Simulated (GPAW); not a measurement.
# CoPd3: energy against volume and a worked fit

It takes space group Pm-3m (No. 221, cubic). Conventional cell: a = 3.850 Å, b = 3.850 Å, c = 3.850 Å, α = 90.00°, β = 90.00°, γ = 90.00°. Pd (site symmetry 4/mmm) has 8 Pd at 2.72 Å and 4 Co at 2.72 Å as nearest neighbours. Around Co (site symmetry m-3m) lie 12 Pd at 2.72 Å.

The cell comes from a database or a generator and needn't be the stable form of this composition.

The cell was scaled at fixed shape and fractions and run with GPAW, PAW data sets generated for this functional, cutoff 600 eV; PBEsol, k mesh 7 × 7 × 7 on the cell of 4 atoms, fermi-dirac occupations of 0.05 eV, collinear spin, ferromagnetic start, no spin-orbit coupling. Energies are those that the program minimises, any entropy of the smearing included. For a metal such a mesh isn't converged to the digits shown. The magnetic state is the one that the start led to, which needn't be the lowest.

```tsv
V (Å³/atom)	energy over the lowest row (meV/atom)
13.4146	5.27
13.7000	0.00
13.9854	2.50
14.2708	11.85
14.5562	?
14.8417	47.72
15.1271	72.86
```

Problem. Fit the third-order Birch-Murnaghan form, give V0, B0 and B′, and predict the energy left open.

Solution. With y = (V0/V)^(2/3), E = E0 + (9 V0 B0/16) [(y - 1)³ B′ + (y - 1)² (6 - 4y)]. Least squares through the rows shown give V0 = 13.7449 Å³/atom, E0 = -0.10 meV, B0 = 205.9 GPa (1 eV/Å³ = 160.218 GPa) and B′ = 5.33, with a largest miss of 0.01 meV. At V = 14.5562 the form with these constants gives 27.16 meV; the run gave 27.16 meV an atom.

Cost: the PBEsol equation of state behind this (4 atoms in its input) took 14 min on one thread of Arm Neoverse V2. The host was shared with other jobs, which can slow a run.
